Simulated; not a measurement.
## What is wrong with this input? (TiO)

Intended: TiO, PBEsol, plane waves and PAW. The input:

```yaml
crystal:
  lattice:
    - [3.0309987015, 0.0, 0.0]
    - [-1.5154993507, 2.6249218743, 0.0]
    - [0.0, 0.0, 3.2377]
  atoms:
    - { symbol: Ti, position: [0.6666666667, 0.3333333333, 0.0] }
    - { symbol: O, position: [0.0, 0.0, 0.5] }
basis:
  ecutwfc: 420
kpoints:
  mp_grid: { grid: [18, 18, 14] }
hamiltonian:
  xc: gga
scf:
  occupations: { method: gaussian, width: 0.1 }
output:
  forces: true
  stress: true
  eigenvalues: true
```

Command:

```bash
dft run input.yaml --threads 1 --pin off --max-ram 2560MiB --backend cpu --events-out ev --progress --plain --runs-dir out
```

From the log:

```text
Error: YAML parse error: error: line 14 column 7: hamiltonian.xc: unknown variant `gga`, expected one of `lda`, `lda-pw`, `pw92`, `pbe`, `pbesol`, `rpbe`, `revpbe`, `blyp`, `pbe0`, `revpbe0`, `b3lyp`, `b3lyp5`, `hse06`, `wpbeh`, `hiss`, `lc_wpbe`, `cam_b3lyp`, `hf`, `r2scan`, `r2scanh`, `r2scan0`, `r2scan50`
  --> <input>:14:7
   |
12 |   mp_grid: { grid: [18, 18, 14] }
13 | hamiltonian:
14 |   xc: gga
   |       ^ hamiltonian.xc: unknown variant `gga`, expected one of `lda`, `lda-pw`, `pw92`, `pbe`, `pbesol`, `rpbe`, `revpbe`, `blyp`, `pbe0`, `revpbe0`, `b3lyp`, `b3lyp5`, `hse06`, `wpbeh`, `hiss`, `lc_wpbe`, `cam_b3lyp`, `hf`, `r2scan`, `r2scanh`, `r2scan0`, `r2scan50`
15 | scf:
16 |   occupations: { method: gaussian, width: 0.1 }
   |
```

Problem. What is wrong, and how is it cured?

Solution. The fault is a functional's name that the program doesn't know. The name isn't in the program's list. The cure is a listed name.

Mended input, as a difference:

```diff
 hamiltonian:
-  xc: gga
+  xc: pbesol
```

The mended run converges, with a pressure of -40.40 GPa, no gap.

Time of the mended run: 12 s on 1 thread of Intel(R) Xeon(R) Platinum 8259CL CPU @ 2.50GHz (Skylake/Cascade Lake) (shared host), peak memory 0.48 GiB.

This form isn't the usual stable structure of the compound.